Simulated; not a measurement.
**Screening insulators for a gate stack**

Plane-wave DFT, PBE, scalar-relativistic PAW potentials, cutoff 420 eV, no spin-orbit coupling; no spin polarisation. Relaxed crystals; ε∞, Born charges and zone-centre modes by linear response, the static permittivity ε0 as ε∞ plus the sum over polar modes (harmonic, 0 K, means of the diagonal; stability checked at Γ only), gaps on the k mesh. A strong mode gives over 5 % of ε0 − ε∞.

| crystal | k mesh | gap (eV) | ε∞ | largest Born charge (e) | lowest strong polar mode (cm⁻¹) | ε0 |
| --- | --- | --- | --- | --- | --- | --- |
| MgO (Fm-3m) | 10×10×10 | 4.46 | 3.24 | 2.00 | 365 | 11.2 |
| AlN (P6_3mc) | 12×12×6 | 4.03 | 4.55 | 2.58 | 594 | 8.8 |
| Si₂N₂O (Cmc2_1) | 6×6×6 | 4.91 | 3.38 | 3.34 | 353 | 6.3 |
| HfO₂ (P2_1/c) | 6×6×6 | 4.04 | 4.85 | 5.15 | 211 | 19.3 |

The lattice part ε0 − ε∞ is a sum over polar modes of terms that go as (mode charge)²/(Mω² V), with M the moving mass and V the cell volume. Mω² is the mode's spring constant, so weak springs, large Born charges and dense packing raise it. It is largest in HfO₂ (P2_1/c) (14.5), which also has the lowest strong polar mode.

Problem. How thick may each film be at an equivalent oxide thickness of 1 nm, and which holds back direct tunnelling best?

Solution. A film of permittivity κ = ε0 and thickness t has the capacitance of SiO₂ (κ = 3.9) of thickness t × 3.9/κ, so t = κ/3.9 nm: MgO (Fm-3m) 2.9 nm, AlN (P6_3mc) 2.3 nm, Si₂N₂O (Cmc2_1) 1.6 nm, HfO₂ (P2_1/c) 4.9 nm. The tunnelling current falls as exp(−2t√(2m*Φ)/ħ), so at fixed capacitance the exponent goes as κ√(m*Φ). Band offsets and tunnelling masses weren't computed; with a barrier in proportion to the gap and equal masses the measure is κ√E_g: HfO₂ (P2_1/c) 39, MgO (Fm-3m) 24, AlN (P6_3mc) 18, Si₂N₂O (Cmc2_1) 14. By it HfO₂ (P2_1/c) leads, with the highest κ too. A real choice also needs offsets of over 1 eV to both bands of the channel, stability against it, and few traps; Kohn–Sham gaps are too small and ε∞ somewhat too large, and films are often amorphous or of another phase.

Cost: about 92 core-minutes for the runs cited, on Intel Xeon Platinum 8488C (Sapphire Rapids), Arm Neoverse V2, AMD EPYC (Zen 3) and other processors (shared hosts).